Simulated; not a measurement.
## FeB2: the effect of starting spin order

Crystal: FeB2.

```xyz
3
Lattice="3.0450 0.0000 0.0000 -1.5225 2.6370 0.0000 0.0000 0.0000 3.0350" Properties=species:S:1:pos:R:3 pbc="T T T"
Fe    0.0000    0.0000    0.0000
B     1.5225    0.8790    1.5175
B     0.0000    1.7580    1.5175
```

Alike in all runs:

* Program: an electronic-structure code
* Task: single point
* Functional: PBE
* Potentials or basis: built-in PAW
* Cutoff: 420 eV (not typed: the program's choice for these potentials)
* k mesh: 10 × 10 × 9
* Occupations: fermi-dirac, width 0.05 eV

| starting spin order | spin | starting moments | energy over the lowest run (meV/atom) | pressure (GPa) | final net moment (μB) | final largest site moment (μB) |
| --- | --- | --- | --- | --- | --- | --- |
| spin off | no spin polarisation | - | ? | ? | ? | ? |
| fm | collinear spin, ferromagnetic start | [3.0, 0.0, 0.0] μB | 0.0 | -11.6 | 2.33 | 2.15 |
| random | collinear spin, random start | [-1.86, 0.0, 0.0] μB | 0.0 | -11.6 | -2.33 | 2.15 |

What does the run with starting spin order spin off give?

Energy over the lowest run 45.7 meV/atom; pressure -23.1 GPa; final net moment 0.00 μB; final largest site moment 0.00 μB.

Caveats: a cell with one magnetic atom can't hold antiferromagnetic order, which such compounds often take (some runs).

Time and hardware: 3 timed runs behind this (PBE single point; inputs of 3 atoms) took 2 to 5.7 s of wall time each, on 2 threads of Arm Neoverse N1. Launch command: `dft run input.yaml --threads 2 --pin off --max-ram 5632MiB --backend cpu --events-out ev --progress --plain --runs-dir out`. The hosts were shared, and the program was a development build.
